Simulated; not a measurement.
La2NiO4, several self-consistent solutions

```
CELL_PARAMETERS angstrom
-3.87600 3.87600 12.68300
1.93800 -1.93800 6.34150
1.93800 1.93800 -6.34150
ATOMIC_POSITIONS crystal
La 0.18125 0.36250 0.00000
La 0.31875 0.63750 0.00000
Ni 0.00000 0.00000 0.00000
O 0.25000 0.00000 0.50000
O 0.00000 0.50000 0.50000
O 0.08985 0.17970 0.00000
O 0.41015 0.82030 0.00000
La 0.68125 0.36250 0.00000
La 0.81875 0.63750 0.00000
Ni 0.50000 0.00000 0.00000
O 0.75000 0.00000 0.50000
O 0.50000 0.50000 0.50000
O 0.58985 0.17970 0.00000
O 0.91015 0.82030 0.00000
```

Computed with plane-wave PAW DFT: r2SCAN with U_eff = 2.5 eV on Ni d (all-electron-ortho-atomic projectors), 500 eV cutoff, 4×8×8 Γ-centred mesh, fermi-dirac occupations of width 0.050 eV. The atoms are fixed and numbered as listed; spin is collinear, without spin-orbit coupling.

Different starts of the self-consistent cycle ended in different solutions. Their moments in μB:

```
state   Ni3   Ni10  other atoms together  size of the net moment a cell
    A  1.66   1.66                  0.52                           3.99
    B  1.63  -1.63                  0.00                           0.00
    C  0.00   0.00                  0.00                           0.00
```

Site moments are taken in small spheres that don't touch (radius about 0.4 of the atom's shortest bond), so those of the magnetic atoms read low, and they needn't add up to the net moment. State C was run without spin polarisation.

Question: What is the order in energy at zero smearing?

Answer: State B (antiparallel, compensated) is lowest; A (parallel moments) lies 10.6 meV above it, C (without moments) lies 199 meV above it, all counted an atom of the cell.

Question: Which states have a gap on the mesh, and what pressure does each exert on this cell?

Answer: A: a narrow gap at most, -0.4 GPa; B: gap 1.03 eV, -0.7 GPa; C: no gap, -4.1 GPa (positive in compression). Moments take up room: without them the pressure is lower, so that state wants a smaller cell.

Question: How much does the cell gain by forming moments?

Answer: 199 meV an atom of the cell, or 1391 meV for each Ni atom, against state C, which has none. A run without spin would miss this and give wrong energies and forces. That state isn't the paramagnet, which keeps its moments, so this is no ordering energy, and a U raises it further by its penalty on part-filled orbitals.

The cell is that of a Crystallography Open Database entry, unchanged but doubled along one cell vector so that moments can oppose.

Caveats: only orders that fit this cell and collinear spins were tried, so the true order may need a larger cell or canted moments; atoms and cell are not relaxed, and each state would relax in its own way; the U is a value in common use, not computed for this crystal; the k mesh is coarse, so differences of a few meV are uncertain where a state is a metal; one start a pattern, so a lower state of the same pattern may exist.
